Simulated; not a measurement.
# MgTe (F-43m): settings compared, part 2 of 2

**5. Relaxation of cell and atoms, HSEsol**

File input:

```
crystal:
  lattice:
    - [0.0, 3.2319988239, 3.2319988239]
    - [3.2319988239, 0.0, 3.2319988239]
    - [3.2319988239, 3.2319988239, 0.0]
  atoms:
    - { symbol: Te, position: [0.25, 0.25, 0.25] }
    - { symbol: Mg, position: [0.0, 0.0, 0.0] }
hamiltonian:
  xc:
    exchange: hjs_pbesol
    correlation: pbesol
    exx: { coeff: 0.25, omega: 0.207 }
  pseudopotentials: { kind: paw }
kpoints:
  mp_grid: { grid: [4, 4, 4] }
scf:
  occupations: { method: fermi_dirac, width: 0.05 }
output:
  forces: true
  stress: true
  eigenvalues: true
relax:
  f_tol: 0.01
  max_steps: 40
  cell: { stress_tol: 0.05 }
```

Potentials or basis: built-in PAW.

The program printed:

```text
GPUs: using 1 of 1 available (devices: 1).
Engine: dft, x86_64-unknown-linux-gnu
Pseudopotentials: kind: paw
Pseudopotential: Te, paw, valence charge 16, recommended cutoff 420 eV (normal), Te.paw
Pseudopotential: Mg, paw, valence charge 10, recommended cutoff 420 eV (normal), Mg.paw
Functional definition: unnamed
  parameter a_1 = 0.25
  parameter omega_1 = 0.207/angstrom
  exchange = pbe_x(mu = 0.12345679012345678) + (-a_1)*hjs_pbesol_x_sr(omega_1) + a_1*exact_x_sr(omega_1)
  correlation = pbe_c(beta = 0.046)
device memory: the entry about to start is reckoned to put 0.7 GiB on a device that reports 38.8 GiB free (of which the cap on the GPU budget leaves the run 18.0 GiB)
GPU FFT provider: cuFFT
GPU libraries: cuBLAS 13.8.2, cuFFT 12.4.0, cuSOLVER 12.3.4
Crystal: 2 atoms, lattice volume = 67.522 Å³
Basis set: ecut = 420 eV, 1363 PW (Γ), exchange–correlation on 64×64×64 points (8 copies of the dense FFT grid, shifted against one another)
Bands: 17, of which v1, the nominal top of the filled ones, is band 13 counted from 1 (12 counted from 0)
Symmetry: 24 space group operations
Space group: F-43m (ITA 216), of the structure as read, at distance tolerance 4.1e-5 Å
k-points: 8 of 64 (time reversal used)
Non-local potential: Te, projectors of the file, l = 0: 2, l = 1: 2, l = 2: 2, l = 3: 2
Non-local potential: Mg, projectors of the file, l = 0: 3, l = 1: 2, l = 2: 1
PAW form: soft (Blöchl's): semilocal exchange-correlation on the pseudo side does not see the compensation charge
PAW frozen core: Te, regenerated for the run's functional, and the local potential with it (the file was generated under x = pbe(κ = 0.804, μ = 0.2195149727645171), c = pbe(β = 0.06672455060314922))
PAW frozen core: Mg, regenerated for the run's functional, and the local potential with it (the file was generated under x = pbe(κ = 0.804, μ = 0.2195149727645171), c = pbe(β = 0.06672455060314922))
PAW one-centre angular grid: Te, 590 points (default); XC on 64 Gauss nodes
PAW one-centre angular grid: Mg, 110 points (default); XC on 64 Gauss nodes
Initial density: superposition of atomic densities (neutral atoms: chi_scale 0, normalization atom), corrected by the library's trained network
Initial wavefunctions: pseudopotential atomic-orbital guess
GPU buffer pool allocated for 32768 grid points (all kernels)
[... 188 lines left out ...]
basis re-selected at this cell: Δ(F+E_penalty+E_count) = +1.146e-4 eV, ΔP = +0.000 GPa vs the last step (what re-selecting the basis moved, of the pressure what is left beyond the Pulay correction that the steps carried, after the strain that the cell walked since its last selection, with what the two solves' SCF thresholds leave and, on support functions, any second-order correction that the steps lacked; it is no measure of the basis error at this ecutwfc). This SCF's stress stands 6.57e-3 GPa from its target on what of the cell is left free (relax.cell.stress_tol is 5.00e-2 GPa) and its largest allowed force component is 2.23e-17 eV/Å (relax.f_tol is 1.00e-2 eV/Å): within both
hybrid SCF converged: 2 outer / 7 inner (+0 warm-up), last move |dexx| = 3.44e-11 eV, tail = 2.33e-11 eV
Stability not checked: this state was not tested for a lower state beside it, because the functional holds exact exchange (a hybrid, or Hartree-Fock), whose exchange loop this test does not read (fock_operator; see scf.lower_state_search)
Free energy (F): -8844.876960 eV
Frozen-core exchange: fock
Harris-Foulkes:  -8844.876960 eV  (|F-HF|=0.00e0)
Internal energy: -8844.876960 eV  (E = F + TS)
E sigma→0 (E₀):  -8844.876960 eV
Fermi energy:    5.531478 eV
--- Per-component energies (eV) ---
  E_band       = -731.922576
  E_kinetic    = 257.024930
  E_local      = -3292.856820  (includes V_loc(G=0)·N_el)
  E_nonlocal   = -212.080528
  E_hartree    = 1568.077489
  E_xc         = -123.336261
  E_vxc        = -114.228819  (∫ρ·V_xc dr)
  E_exx        = -96.661459  (= α·E_x^exact, valence–valence)
  E_paw        = -4828.582984  (= ΣΔE_a)
  E_vpaw       = -312.613183  (= ΣTr[D̂ρ^β])
  E_aug_tail   = -0.000182  (compensation charges beyond the density's cutoff)
  E_ewald      = -2116.568468
  E_core_change = 0.107322  (= ΣΔE_core)
  E_smearing   = -0.000000  (= −TS)
  E_closure    = -0.000000  (closes the sum)
  Σ components = -8844.876960   (vs F -8844.876960, Δ=0.00e0)
--- Forces (eV/Å), atoms counted from 1 ---
  atom   1  Te    -0.00000000    -0.00000000    -0.00000000
  atom   2  Mg     0.00000000    -0.00000000    -0.00000000
  max |Σ_I F_I| component: 4.80e-17 eV/Å
--- Stress (GPa, compression-positive) ---
       -0.006568      -0.000000      -0.000000
       -0.000000      -0.006568       0.000000
       -0.000000       0.000000      -0.006568
  P = ⅓ Tr σ = -0.0066 GPa (-0.066 kbar)
--- Band table (eV; the first three rows and the last of 8) ---
  k-point 0: bands = ["-75.9859", "-41.0377", "-41.0377", "-41.0377", "-33.3816", "-33.3816", "-33.3816", "-33.3720", "-33.3720", "-7.3597", "3.8776", "3.8776", "3.8776", "7.1321", "10.2564", "10.2564", "10.2564"]
  k-point 1: bands = ["-75.9858", "-41.0379", "-41.0378", "-41.0378", "-33.3817", "-33.3815", "-33.3815", "-33.3720", "-33.3720", "-7.0403", "1.7237", "3.6277", "3.6277", "8.1858", "10.5962", "10.5962", "10.9137"]
  k-point 2: bands = ["-75.9858", "-41.0382", "-41.0378", "-41.0378", "-33.3818", "-33.3813", "-33.3813", "-33.3719", "-33.3719", "-6.6555", "0.2946", "3.4134", "3.4134", "7.9216", "10.2628", "10.2628", "12.0370"]
  k-point 7: bands = ["-75.9858", "-41.0381", "-41.0380", "-41.0380", "-33.3818", "-33.3814", "-33.3809", "-33.3719", "-33.3717", "-6.4068", "0.9230", "1.7801", "2.2761", "9.1464", "10.5719", "11.0263", "11.1125"]
--- Relaxed structure (3 steps of the walk, 3 accepted, 1 SCFs on fresh bases) ---
  F+E_penalty+E_count = -8844.87696045 eV   max|allowed force component| = 2.226e-17 eV/Å   (the final SCF, on the basis selected at the relaxed cell)
  cell:  # Å, volume = 66.3113 Å³
    - [2.1527946838983862e-33, 3.2125689142357756, 3.2125689142357756]
    - [3.2125689142357756, 6.496599341941877e-33, 3.2125689142357756]
    - [3.2125689142357756, 3.2125689142357756, 5.948846848405601e-33]
  atoms:
    - { symbol: Te, position: [0.25, 0.25, 0.25] }
    - { symbol: Mg, position: [-1.0229520238114572e-33, 1.1321993273253022e-33, 1.0924730351384495e-33] }
```

Run time: 52 s. Hardware: 1 × NVIDIA H100 80GB HBM3 with 2 threads of AMD EPYC 7R13 (Zen 3), shared host; peak memory 1.5 GiB.

Results:

| Item | Value |
| --- | --- |
| Free energy | -8844.8770 eV |
| Relaxed volume | 33.16 Å³/atom |
| Relaxed cell | a = 4.543 Å, b = 4.543 Å, c = 4.543 Å, α = 60.00°, β = 60.00°, γ = 60.00° |
| Space group after relaxing (to 0.05 Å) | F-43m (No. 216) |
| Energy gained by relaxing | 1.3 meV/atom |
| Ionic steps | 4 |
| Pressure after relaxing | 0.0 GPa |
| Band gap on the k mesh | 3.25 eV, direct |

Step by step:
| step | energy change (eV) | largest force (eV/Å) | volume (Å³) |
| --- | --- | --- | --- |
| 1 | 0.0000 | 0.0000 | 67.52 |
| 2 | -0.0025 | 0.0000 | 65.92 |
| 3 | -0.0028 | 0.0000 | 66.31 |
| 4 | -0.0027 | 0.0000 | 66.31 |

Final structure:
```yaml
crystal:
  lattice:
    - [0.00000, 3.21257, 3.21257]
    - [3.21257, 0.00000, 3.21257]
    - [3.21257, 3.21257, 0.00000]
  atoms:
    - { symbol: Te, position: [0.25000, 0.25000, 0.25000] }
    - { symbol: Mg, position: [0.00000, 0.00000, 0.00000] }
```

Levels at points of the mesh, in eV from the valence-band top:
```csv
k point,band 9,band 10,band 11,band 12,band 13,band 14,band 15,band 16,band 17
"(0.00, 0.00, 0.00)",-37.25,-11.24,0.00,0.00,0.00,3.25,6.38,6.38,6.38
"(0.00, 0.00, -0.50)",-37.25,-10.53,-3.58,-0.46,-0.46,4.04,6.39,6.39,8.16
"(0.00, -0.50, -0.50)",-37.25,-10.29,-3.38,-1.32,-1.32,3.44,4.30,10.83,10.83
```

Caveat: the k mesh is coarse (spacing up to 0.42 Å⁻¹), so the values aren't converged, least of all with exact exchange; the plane-wave basis is chosen anew once the cell has moved, so the energies of steps on either side of that aren't comparable; spin-orbit coupling is left out, which moves the levels of the heavy elements; the PAW data sets come from PBE, with cores solved anew for the run's functional, which leaves a small shift of forces and pressure.

**6. Relaxation of cell and atoms, HF**

Changes to input since step 5:

```diff
@@ -9,6 +9,3 @@
 hamiltonian:
-  xc:
-    exchange: hjs_pbesol
-    correlation: pbesol
-    exx: { coeff: 0.25, omega: 0.207 }
+  xc: hf
   pseudopotentials: { kind: paw }
```

Potentials or basis: built-in PAW.

Wall time 52 s (1 × NVIDIA H100 80GB HBM3 with 2 threads of AMD EPYC 7R13 (Zen 3), shared host); peak memory 1.6 GiB.

The run converged. Its results:

```
Free energy                            : -8834.6091 eV
Relaxed volume                         : 35.63 Å³/atom
Relaxed cell                           : a = 4.654 Å, b = 4.654 Å, c = 4.654 Å, α = 60.00°, β = 60.00°, γ = 60.00°
Space group after relaxing (to 0.05 Å) : F-43m (No. 216)
Energy gained by relaxing              : 12.4 meV/atom
Ionic steps                            : 5
Pressure after relaxing                : 0.0 GPa
Band gap on the k mesh                 : 8.73 eV, direct
```

Step by step:
```tsv
step	energy change (eV)	largest force (eV/Å)	volume (Å³)
1	0.0000	0.0000	67.52
2	-0.0188	0.0000	72.93
3	-0.0234	0.0000	71.40
4	-0.0235	0.0000	71.27
5	-0.0247	0.0000	71.27
```

Final structure:
```xyz
2
Lattice="0.0000 3.2907 3.2907 3.2907 0.0000 3.2907 3.2907 3.2907 0.0000" Properties=species:S:1:pos:R:3 pbc="T T T"
Te    1.6453    1.6453    1.6453
Mg    0.0000    0.0000    0.0000
```

Levels at points of the mesh, in eV from the valence-band top:
| k point | band 10 | band 11 | band 12 | band 13 | band 14 | band 15 | band 16 | band 17 |
| --- | --- | --- | --- | --- | --- | --- | --- | --- |
| (0.00, 0.00, 0.00) | -13.79 | 0.00 | 0.00 | 0.00 | 8.73 | 12.10 | 12.10 | 12.10 |
| (0.00, 0.00, -0.50) | -12.95 | -4.12 | -0.53 | -0.53 | 9.55 | 12.07 | 12.07 | 13.88 |
| (0.00, -0.50, -0.50) | -12.66 | -3.90 | -1.50 | -1.50 | 8.82 | 9.77 | 17.02 | 17.02 |

Caveat: the k mesh is coarse (spacing up to 0.42 Å⁻¹), so the values aren't converged, least of all with exact exchange; the plane-wave basis is chosen anew once the cell has moved, so the energies of steps on either side of that aren't comparable; spin-orbit coupling is left out, which moves the levels of the heavy elements; the PAW data sets come from PBE, with cores solved anew for the run's functional, which leaves a small shift of forces and pressure. A k mesh can miss the band edges.

**7. Summary**

| task | level | spin | cell | k mesh | gap on the mesh (eV) | pressure (GPa) | relaxed volume (Å³/atom) |
| --- | --- | --- | --- | --- | --- | --- | --- |
| relaxation of cell and atoms | HSE06 | off | relaxed | 4 × 4 × 4 | 3.26 | 0.0 | 33.88 |
| single point | HSE06 | SOC, no magnetisation | as given | 3 × 3 × 3 | 3.02 | 0.5 | - |
| relaxation of cell and atoms | HSE03 | off | relaxed | 4 × 4 × 4 | 3.08 | 0.0 | 33.94 |
| relaxation of cell and atoms | HSEsol | off | relaxed | 4 × 4 × 4 | 3.25 | 0.0 | 33.16 |
| relaxation of cell and atoms | HF | off | relaxed | 4 × 4 × 4 | 8.73 | 0.0 | 35.63 |

Alike in all rows: potentials or basis built-in PAW; cutoff (eV) 420; smearing fermi-dirac 0.05 eV; the mesh is coarse, so values aren't converged.

Caveats: all runs use coarse meshes; the PAW data sets come from PBE, with cores solved anew for the run's functional, which leaves a small shift of forces and pressure; the plane-wave basis is chosen anew once the cell has moved, so the energies of steps on either side of that aren't comparable (some runs); spin-orbit coupling is left out, which moves the levels of the heavy elements (some runs); odd divisions of the mesh miss points on the zone boundary, where band edges often lie, so the gap on the mesh can be too wide (some runs); the thresholds are loose for stress (some runs).

Total energies depend on the potentials used, so only differences within one code and one set of settings carry meaning.
